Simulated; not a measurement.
**CrBr2: the effect of functional**

Crystal: CrBr2.

```xyz
3
Lattice="3.7195 -1.8188 0.0000 3.7195 1.8188 0.0000 -0.7220 0.0000 6.4225" Properties=species:S:1:pos:R:3 pbc="T T T"
Br    2.0815    0.0000    4.9246
Br    4.6356    0.0000    1.4979
Cr    0.0000    0.0000    0.0000
```

The cell is a database's computed one.

The cell isn't the ideal one: volume scaled by 0.98.

Alike in all runs:

* Program: an electronic-structure code
* Task: single point
* Potentials or basis: built-in PAW
* k mesh: 8 × 8 × 4
* Occupations: fermi-dirac, width 0.05 eV
* Spin: collinear spin, ferromagnetic start
* Starting moments: [0.0, 0.0, 3.0] μB

| functional | cutoff | gap on the mesh (eV) | pressure (GPa) | largest force (eV/Å) |
| --- | --- | --- | --- | --- |
| LDA | 420 eV (not typed: the program's choice for these potentials) | 0.26 | -3.6 | 0.45 |
| PBEsol | 420 eV (not typed: the program's choice for these potentials) | 0.40 | -1.7 | 0.26 |
| r2SCAN | 500 eV (not typed: the program's choice for these potentials) | ? | ? | ? |

**Question.** What does the run with functional r2SCAN give?

**Answer.** gap on the mesh 1.07 eV; pressure 0.1 GPa; largest force 0.06 eV/Å.

Caveats: the PAW data sets come from PBE, with cores solved anew for the run's functional, which leaves a small shift of forces and pressure; this functional lacks dispersion, which binds the layers, so the pressure and a relaxed spacing across them are unreliable (some runs); the magnetic or orbital state may not be the lowest (some runs).

A k mesh can miss the band edges.

Runs at the PBE level aren't shown here.

Wall times with 3 atoms in the input: LDA single point, 14 s; PBEsol single point, 16 s; r2SCAN single point, 42 s. They ran on 2 threads of AMD EPYC 7R43 (Zen 3). Launch command: `dft run input.yaml --threads 2 --pin off --max-ram 5632MiB --backend cpu --events-out ev --progress --plain --runs-dir out`. The times give a sense of scale, and aren't a controlled comparison. The hosts were shared, and the program was a development build.
